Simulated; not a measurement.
The system is BP.

```xyz
4
Lattice="3.1883 0.0000 0.0000 -1.5942 2.7612 0.0000 0.0000 0.0000 5.2901" Properties=species:S:1:pos:R:3 pbc="T T T"
P     0.0000    1.8408    1.9816
P     1.5942    0.9204    4.6267
B     0.0000    1.8408    0.0022
B     1.5942    0.9204    2.6472
```

Measurements of this composition are mostly on another form, of space group No. 216.

Base run:

| Item | Value |
| --- | --- |
| Program | unnamed code |
| Functional | r2SCAN |
| Potentials or basis | all-electron LAPW, scalar-relativistic |
| Cutoff | 256 eV (chosen from the basis error) |
| Basis error allowed | 0.002 eV/atom |
| k mesh | 10 × 10 × 5 |
| Occupations | fermi-dirac, width 0.05 eV |
| Spin | no spin polarisation |

Its results: band gap on the k mesh 1.33 eV, indirect (least direct gap 2.90 eV); pressure 0.4 GPa; largest force 0.004 eV/Å.

The run is repeated on the same cell with these changes: functional from r2SCAN to PBEsol. What comes out?

Band gap on the k mesh 1.02 eV, indirect (least direct gap 2.70 eV); pressure -1.5 GPa; largest force 0.004 eV/Å.

r2SCAN gives the wider gap, since meta-GGAs in the generalised Kohn-Sham scheme recover part of the derivative discontinuity.

Caveats: the mesh misses the band edges, which the band path finds closer together.

Wall time of the runs with 4 atoms in the input: PBEsol band structure, 11 s; r2SCAN band structure, 12 s. They ran on 2 threads of Arm Neoverse V1. Launch command: `dft run input.yaml --threads 2 --pin off --max-ram 6144MiB --backend cpu --events-out ev --progress --plain --runs-dir out`. The times give a sense of scale, and aren't a controlled comparison. The hosts were shared, and the program was a development build.
